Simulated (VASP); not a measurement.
Here is a VASP 6.6.1 calculation.

The input POSCAR:

```
WS2
1.0
    3.1291714557      0.0000000000      0.0000000000
   -1.5645857279      2.7099419697      0.0000000000
    0.0000000000      0.0000000000     33.6250000000
  S               W
     6     3
Direct
     0.3333333300000021    0.6666666699999979    0.2725829339092617
     0.3333333300000021    0.6666666699999979    0.3655165860692152
     0.6666666699999979    0.3333333300000021    0.4534982363127154
     0.6666666699999979    0.3333333300000021    0.5465017636872846
     0.3333333300000021    0.6666666699999979    0.6344834139307848
     0.3333333300000021    0.6666666699999979    0.7274170660907384
     0.6666666699999979    0.3333333300000021    0.3190095511725518
     0.3333333300000021    0.6666666699999979    0.5000000000000000
     0.6666666699999979    0.3333333300000021    0.6809904488274482
```

INCAR.step1

```
SYSTEM = WS2
PREC = Accurate ; ENCUT = 600
EDIFF = 1E-8 ; ISMEAR = 0
SIGMA = 0.03 ; LREAL = .False.
LASPH = .True. ; NELM = 80
ALGO = Normal ; ISIF = 2
LWAVE = .False. ; LCHARG = .False.
LATTICE_CONSTRAINTS = .TRUE. .TRUE. .FALSE. ; KPAR = 8
IBRION = 2 ; NSW = 40
EDIFFG = -0.002
```

The input INCAR.step2:

```
SYSTEM = WS2
PREC = Accurate ; ENCUT = 600
EDIFF = 1E-8 ; ISMEAR = 0
SIGMA = 0.03 ; LREAL = .False.
LASPH = .True. ; NELM = 80
ALGO = Normal ; ISIF = 2
LWAVE = .False. ; LCHARG = .False.
LATTICE_CONSTRAINTS = .TRUE. .TRUE. .FALSE. ; KPAR = 8
IBRION = 6 ; NFREE = 2
POTIM = 0.015 ; NSW = 1
```

The input KPOINTS:

```
regular mesh
0
Gamma
  12 12 1
  0 0 0
```

Potentials or basis: VASP PAW LDA potentials, release 64 (S, W_sv).

Run with:

```console
$ cat potpaw_LDA.64/S/POTCAR potpaw_LDA.64/W_sv/POTCAR > POTCAR
$ cp INCAR.step1 INCAR
$ mpirun -np 8 vasp_std > vasp.out
$ cp CONTCAR POSCAR
$ cp INCAR.step2 INCAR
$ mpirun -np 8 vasp_std > vasp.out
```

(1) What does it give for the highest phonon frequency at Γ, LO-TO splitting left out?

## Answers

(1) 441 cm⁻¹.

Time and hardware: the LDA phonon run behind this took 43 min of wall time on 8 MPI ranks of Intel Xeon Platinum 8488C (Sapphire Rapids). The host was shared with other jobs.
